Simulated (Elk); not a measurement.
# NbRh: Fourier components of the all-electron density

```
CELL_PARAMETERS angstrom
2.85667 0.00000 0.00000
0.00000 2.85667 0.00000
0.00000 0.00000 3.88037
ATOMIC_POSITIONS crystal
Nb 0.00000 0.00000 0.00000
Rh 0.50000 0.50000 0.50000
```

Atoms are numbered in the order listed.

The cell is the one relaxed in the Materials Project (mp-1963), not relaxed further here; entries there can be hypothetical.

Computed with DFT, PBE, all-electron APW+lo, Dirac cores, scalar-relativistic bands (Elk 11.2.3 with local patches).

Sampling and basis: a Γ-centred 11×11×9 k mesh, Fermi–Dirac smearing of 0.0272 eV, R·Kmax = 8 on the mean sphere radius, lmax = 10, no spin polarisation; no run of a second program bears this one out, and levels, gaps and moments can depend on Elk's basis and start.

|F| is in electrons for the cell listed above (2 atoms), for atoms at rest (no thermal factor, no anomalous dispersion); h k l refer to that cell's reciprocal vectors, one member of each set of equal d and |F|.

| h k l | count | d (Å) | sin θ/λ (1/Å) | F modulus (e) |
| --- | --- | --- | --- | --- |
| 0 0 1 | 2 | 3.8804 | 0.129 | 4.28 |
| 0 1 0 | 4 | 2.8567 | 0.175 | ? |
| 1 0 1 | 8 | 2.3005 | 0.217 | 66.05 |
| 1 -1 0 | 4 | 2.0200 | 0.248 | 62.96 |
| 0 0 2 | 2 | 1.9402 | 0.258 | 62.05 |
| 1 1 1 | 8 | 1.7917 | 0.279 | 3.07 |
| 0 1 2 | 8 | 1.6050 | 0.312 | 2.71 |
| 2 0 0 | 4 | 1.4283 | 0.350 | ? |
| 1 -1 2 | 8 | 1.3993 | 0.357 | 53.73 |
| 0 2 1 | 8 | 1.3404 | 0.373 | 2.32 |
| 0 0 3 | 2 | 1.2935 | 0.387 | 2.30 |
| 2 1 0 | 8 | 1.2775 | 0.391 | 2.33 |
| 1 2 -1 | 16 | 1.2135 | 0.412 | 49.81 |
| 0 1 3 | 8 | 1.1783 | 0.424 | 49.01 |
| 0 2 2 | 8 | 1.1503 | 0.435 | 48.41 |
| 1 -1 -3 | 8 | 1.0893 | 0.459 | 2.03 |
| 2 -1 2 | 16 | 1.0670 | 0.469 | 1.99 |
| 2 -2 0 | 4 | 1.0100 | 0.495 | 44.87 |
| 2 2 1 | 8 | 0.9774 | 0.512 | 1.92 |
| 0 0 4 | 2 | 0.9701 | 0.515 | 43.79 |
| 2 0 -3 | 8 | 0.9588 | 0.522 | 1.81 |
| 3 0 0 | 4 | 0.9522 | 0.525 | 1.68 |
| 3 0 1 | 8 | 0.9248 | 0.541 | 42.57 |
| 1 0 -4 | 8 | 0.9186 | 0.544 | ? |
| 2 1 -3 | 16 | 0.9089 | 0.550 | 42.19 |
| 1 3 0 | 8 | 0.9034 | 0.553 | 41.97 |
| 2 -2 2 | 8 | 0.8959 | 0.558 | 41.82 |
| 1 -3 1 | 16 | 0.8798 | 0.568 | 1.69 |
| 1 1 4 | 8 | 0.8745 | 0.572 | 41.18 |
| 0 3 -2 | 8 | 0.8548 | 0.585 | 1.64 |

(1) Fill in the row 0 1 0.

(2) Fill in the row 2 0 0.

(3) Fill in the row 1 0 -4.

(4) What is F(000)?

Results:

(1) |F| = 4.09 e.

(2) |F| = 54.23 e.

(3) |F| = 1.78 e.

(4) The number of electrons in the cell, 86.

Cost: the Elk run behind this (2 atoms in its input) took 63 s (wall time) on one thread (processor not recorded).
